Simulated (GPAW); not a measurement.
Na:

```
CELL_PARAMETERS angstrom
-2.08231 2.08231 2.08231
2.08231 -2.08231 2.08231
2.08231 2.08231 -2.08231
ATOMIC_POSITIONS crystal
Na 0.00000 0.00000 0.00000
```

The cell isn't the ideal one: volume scaled by 0.92.

| Property | Result |
| --- | --- |
| Program | GPAW 26.7.0 |
| Task | relaxation of cell and atoms |
| Functional | OLYP |
| Dispersion | D3(BJ) |
| Potentials or basis | PAW data sets generated in the run's folder for this functional |
| Cutoff | 800 eV |
| Basis | pw |
| k mesh | 9 × 9 × 9 |
| Occupations | fermi-dirac, width 0.05 eV |
| Spin | no spin polarisation |

At the start: pressure -0.9 GPa; volume 36.12 Å³/atom.

Where does the relaxation end?

Over 4 steps the energy falls by 12.5 meV/atom and the volume is 32.19 Å³/atom (-10.9 %); space group Im-3m (No. 229, to 0.05 Å).

Step by step:
```csv
step,energy change (eV),largest force (eV/Å),pressure (GPa),volume (Å³)
1,0.0000,0.0000,-0.93,36.12
2,-0.0018,0.0000,-0.87,35.79
3,-0.0125,0.0000,0.08,31.92
4,-0.0125,0.0000,-0.01,32.19
```

Final structure:
```
Na
1.0
    -2.00392    2.00392    2.00392
     2.00392   -2.00392    2.00392
     2.00392    2.00392   -2.00392
Na
1
Direct
  0.00000 0.00000 0.00000
```

Caveat: the real-space grid changes only in steps as the cell moves; pairwise dispersion overbinds metals, which lowers pressure and volume.

Cost: the OLYP+D3(BJ) cell relaxation behind this took 27 s (wall time) on one thread of Arm Neoverse V2. The host was shared, so the time is rough.
